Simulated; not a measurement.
**Bands of HgSe**

```
Hg Se
1.0
     0.00000    3.03600    3.03600
     3.03600    0.00000    3.03600
     3.03600    3.03600    0.00000
Hg Se
1 1
Cartesian
  0.0000 0.0000 0.0000
  4.5540 4.5540 4.5540
```

Atoms are numbered in the order listed.

The cell is COD entry 1538962, as deposited and not checked against the literature; nothing was relaxed.

Spin–orbit coupling is left out, though it moves levels of the heavy atoms by tenths of an eV or more.

Computed with DFT, r2SCAN, all-electron LAPW, scalar-relativistic.

Numerical set-up: a Γ-centred 9×9×9 k mesh, Fermi–Dirac smearing of 0.02 eV, basis error target 0.25 meV/atom, no spin polarisation.

Points in fractions of the reciprocal vectors of this cell: Γ (0, 0, 0), X (-0.5, -0.5, 0), U (-0.375, -0.375, 0.25), K (-0.375, 0, 0.375), L (0, 0, 0.5), W (-0.5, -0.25, 0.25). The path joins them by straight lines in the order Γ–X–U–K–Γ–L–W–X; legs that retrace an earlier one aren't tabulated. Energies are in eV from the Fermi level.

Problem. Metal or insulator at this level of theory?

Solution. No gap opens: metallic or semimetallic.

Problem. Tabulate bands 31 to 37, counted from the lowest band of the run, along the path.

Solution. 
```
k (1/Å)  point  band 31  band 32  band 33  band 34  band 35  band 36  band 37
   0.00      Γ    -6.68    -0.62    -0.01    -0.01    -0.01     5.92     5.92
   0.21           -6.67    -1.54    -0.30    -0.30     0.95     5.25     6.27
   0.41           -6.64    -2.65    -0.95    -0.95     2.09     4.29     7.17
   0.62           -6.61    -3.73    -1.66    -1.66     2.86     3.64     8.14
   0.83           -6.53    -4.70    -2.20    -2.20     3.04     3.37     8.51
   1.03      X    -6.29    -5.22    -2.40    -2.40     3.03     3.29     8.90
   1.11           -6.28    -5.23    -2.45    -2.38     3.06     3.35     8.85
   1.18           -6.24    -5.26    -2.57    -2.33     3.11     3.59     8.71
   1.25           -6.19    -5.31    -2.74    -2.23     3.16     3.96     8.56
   1.33           -6.14    -5.36    -2.89    -2.11     3.19     4.39     8.43
   1.40      U    -6.12    -5.39    -3.00    -1.96     3.22     4.80     8.34
   1.53           -6.14    -5.38    -2.98    -1.98     3.38     5.03     7.58
   1.65           -6.14    -5.36    -2.90    -2.10     3.63     5.36     6.66
   1.78           -6.14    -5.36    -2.90    -2.10     3.63     5.36     6.66
   1.91           -6.14    -5.38    -2.98    -1.98     3.38     5.03     7.58
   2.03      K    -6.12    -5.39    -3.00    -1.96     3.22     4.80     8.34
   2.25           -6.43    -5.06    -2.90    -1.42     3.12     5.54     7.19
   2.47           -6.60    -4.19    -2.21    -0.84     2.61     5.96     6.10
   2.69           -6.66    -3.01    -1.22    -0.37     1.81     5.32     6.48
   2.91           -6.68    -1.68    -0.35    -0.10     0.87     5.46     6.07
   3.13      Γ    -6.68    -0.62    -0.01    -0.01    -0.01     5.92     5.92
   3.31           -6.69    -1.46    -0.12    -0.12     0.63     5.62     6.07
   3.49           -6.69    -2.66    -0.39    -0.39     1.20     5.51     6.40
   3.67           -6.67    -3.89    -0.70    -0.70     1.41     6.08     6.64
   3.85           -6.65    -5.00    -0.93    -0.93     1.42     6.69     6.69
   4.03      L    -6.34    -5.67    -1.02    -1.02     1.41     6.68     6.68
   4.17           -6.33    -5.61    -1.41    -1.11     1.82     6.28     6.83
   4.32           -6.29    -5.48    -2.12    -1.38     2.59     5.77     6.88
   4.47           -6.23    -5.36    -2.69    -1.78     3.30     5.51     6.59
   4.61           -6.11    -5.37    -2.90    -2.23     3.77     5.45     6.48
   4.76      W    -6.03    -5.43    -2.84    -2.52     3.93     5.41     6.61
   4.86           -6.06    -5.41    -2.80    -2.51     3.83     4.97     7.15
   4.97           -6.12    -5.36    -2.69    -2.48     3.59     4.32     8.08
   5.07           -6.20    -5.29    -2.56    -2.45     3.31     3.77     8.53
   5.17           -6.26    -5.24    -2.45    -2.41     3.11     3.41     8.80
   5.28      X    -6.29    -5.22    -2.40    -2.40     3.03     3.29     8.90
```

Cost: the run behind this (2 atoms in its input) took 58 s of wall time on one thread (processor not recorded). The program was a development build.
